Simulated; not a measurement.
# SnP: the cost of one run

Computed with an electronic-structure code (DFT PBE, scalar-relativistic, unless a step's input says otherwise).

## 1. The structure to begin with

It takes space group I4mm (No. 107, tetragonal). Conventional cell: a = 3.831 Å, b = 3.831 Å, c = 5.963 Å, α = 90.00°, β = 90.00°, γ = 90.00°. Sn (site symmetry 4mm) is surrounded by 5 P at 2.55 to 2.74 Å. P (site symmetry 4mm) has 5 Sn at 2.55 to 2.74 Å as nearest neighbours.

As a file:

```xyz
2
Lattice="-1.9155 1.9155 2.9815 1.9155 -1.9155 2.9815 1.9155 1.9155 -2.9815" Properties=species:S:1:pos:R:3 pbc="T T T"
Sn    0.0000    0.0000    0.0000
P     0.0000    0.0000    2.5522
```

Structure: COD 4343767, as refined from experiment and not relaxed.

Atoms are numbered in the order of the input: Sn1, P2.

## 2. Volume × 0.9405, LAPW

File input.yaml:

```yaml
crystal:
  lattice:
    - [-1.8767298268, 1.8767298268, 2.9211537346]
    - [1.8767298268, -1.8767298268, 2.9211537346]
    - [1.8767298268, 1.8767298268, -2.9211537346]
  atoms:
    - { symbol: Sn, position: [0.0, 0.0, 0.0] }
    - { symbol: P, position: [0.428, 0.428, 0.0] }
kpoints:
  mp_grid: { grid: [13, 13, 13] }
scf:
  occupations: { method: fermi_dirac, width: 0.05 }
hamiltonian:
  xc: pbe
  pseudopotentials: { kind: all_electron, lapw: { basis_error: 0.0005 } }
output:
  forces: true
  stress: true
  eigenvalues: true
```

The run is started by

```sh
> dft run input.yaml --threads 1 --pin off --max-ram 2048MiB --backend cpu --events-out ev --progress --plain --runs-dir out
```

What time and memory should one allow on 1 thread of Arm Neoverse V2, shared host?

About 64 s, with a peak of 0.54 GiB.
